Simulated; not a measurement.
# Clamped-ion strain scan in MgO$_{2}$

Method: DFT r2SCAN, scalar-relativistic, plane waves, PAW. Cutoff 500 eV, Γ-centred 12×12×12 k-points, Gaussian smearing of 0.05 eV. No spin polarisation. Energies are free energies at this smearing, counted from the undisturbed cell; pressure is positive in compression.

The starting cell (as given, not relaxed at this level; it stands at -5.4 GPa, and it needn't be the usual structure):

```
Mg O
1.0
     1.60476    0.92651    3.49398
    -1.60476    0.92651    3.49398
     0.00000   -1.85302    3.49398
Mg O
1 2
Direct
  0.00000 0.00000 0.00000
  0.42879 0.42879 0.42879
  0.57121 0.57121 0.57121
```

The cell is strained by ε times the Voigt pattern (1, -1, 0, 0, 0, 0) (xx, yy, zz, yz, xz, xy; engineering shear) with fractional coordinates fixed.

| ε | ΔE (meV/atom) | stress summed along the pattern (GPa, tension positive) | pressure (GPa) | gap on the mesh (eV) |
| --- | --- | --- | --- | --- |
| -0.1500 | 256.4 | -56.47 | 2.2 | 2.12 |
| -0.1125 | 137.7 | -39.93 | -1.2 | 2.44 |
| -0.0750 | 59.0 | -25.42 | -3.6 | 2.68 |
| -0.0375 | 14.3 | -12.26 | -5.0 | 2.84 |
| 0.0000 | 0.0 | 0.00 | -5.4 | 2.95 |
| 0.0375 | 13.9 | 11.67 | -4.9 | 2.86 |
| 0.0750 | 55.1 | 22.96 | -3.4 | 2.77 |
| 0.1125 | 124.0 | 34.05 | -0.7 | 2.67 |
| 0.1312 | 169.2 | 39.56 | 1.2 | 2.62 |
| 0.1500 | 222.1 | 45.10 | 3.4 | 2.58 |

Cost: 10 of the runs behind this (r2SCAN single point; inputs of 3 atoms) took 7.4 to 65 s of wall time each (median 52 s), on one thread of Intel Xeon 6975P-C (Granite Rapids) or Intel Xeon at 2.5 GHz (Skylake/Cascade Lake). Launch command: `dft run input.yaml --threads 1 --pin off --max-ram 2560MiB --backend cpu --events-out ev --progress --plain --runs-dir out`. The hosts were shared, so the times are rough. The program was a development build.
